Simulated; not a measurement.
Runs of the program on Ba2NF. The structure is tetragonal, space group P4/mmm (No. 123). The conventional cell has a = 4.108 Å, b = 4.108 Å, c = 5.599 Å, α = 90.00°, β = 90.00°, γ = 90.00°. Ba (site symmetry 4/mmm) has 2 F at 2.80 Å and 4 N at 2.90 Å as nearest neighbours. Ba (site symmetry 4/mmm) is surrounded by 2 N at 2.80 Å and 4 F at 2.90 Å. Around F (site symmetry 4/mmm) lie 6 Ba at 2.80 to 2.90 Å. Around N (site symmetry 4/mmm) lie 6 Ba at 2.80 to 2.90 Å. The cell comes from a database or a generator and needn't be the stable form of this composition.

| level | spin | cutoff (eV) | gap on the mesh (eV) | pressure (GPa) |
| --- | --- | --- | --- | --- |
| PBE | off | 420 | none | -1.0 |
| PBEsol | off | 420 | none | (b) |
| RPBE | off | 420 | none | (a) |
| LDA | off | 420 | none | -5.6 |
| BLYP | off | 420 | none | 1.3 |
| r2SCAN | SOC, no magnetisation | 500 | none | -2.0 |
| r2SCAN | off | 500 | none | -2.0 |
| revPBE | off | 420 | none | 0.7 |

Alike in all rows: task band structure; potentials or basis built-in PAW; cell as given; k mesh 5 × 5 × 4; smearing fermi-dirac 0.05 eV.

Problem. Estimate the missing entries.

Solution. (a) 1.2; (b) -3.6.

Caveats: spin-orbit coupling is left out, which moves the levels of the heavy elements (some runs); the PAW data sets come from PBE, with cores solved anew for the run's functional, which leaves a small shift of forces and pressure (some runs).

A k mesh can miss the band edges, and rows without SOC leave out spin-orbit coupling on Ba.

A gap of «none» marks a metal or a gap under the smearing width.

Cost: 8 timed runs behind this (inputs of 4 atoms) took 4.3 s to 1.7 min of wall time each (median 5.3 s), on 2 threads of Arm Neoverse V2. Of these: PBEsol band structure, 4.3 s; LDA band structure, 4.3 s; RPBE band structure, 4.3 s; PBE band structure, 6.2 s; r2SCAN band structure, 9.6 s; r2SCAN band structure with spin-orbit coupling, 1.7 min. This isn't a like-for-like benchmark. The hosts were shared, so the times are rough. The program was a development build.
